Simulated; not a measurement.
# NbRu3: computed properties

All numbers below come from DFT PBE, scalar-relativistic, plane waves, PAW.

Cutoff 420 eV; k points 12×12×12 on the computed 4-atom cell (Γ-centred); Gaussian smearing, width 0.10 eV; no spin polarisation.

The structure is relaxed at this level of theory with its symmetry kept. Whether it is the stable form of this composition wasn't checked.

The structure is cubic, space group Pm-3m (No. 221). The conventional cell has a = 3.894 Å, b = 3.894 Å, c = 3.894 Å, α = 90.00°, β = 90.00°, γ = 90.00°. Around Nb (site symmetry m-3m) lie 12 Ru at 2.75 Å. Ru (site symmetry 4/mmm) is surrounded by 4 Nb at 2.75 Å and 8 Ru at 2.75 Å.

| Property | Result |
| --- | --- |
| Volume per atom | 14.76 Å³ |
| Formation energy from the elements' standard states (uncorrected) | -0.133 eV/atom |
| Kohn–Sham band gap | none (metal) |
| Density of states at the Fermi level | 4.45 states/eV per cell |
| Löwdin character within 0.5 eV of the Fermi level | Ru 4d 77 %, Nb 4d 13 % |
| Bader charges (e) | Nb (1 in the cell) 1.25, Ru (3 in the cell) -0.42 |

Cost: 1 run of about 0.83 core-minutes, on Intel Xeon Platinum 8259CL (Skylake/Cascade Lake) (shared hosts).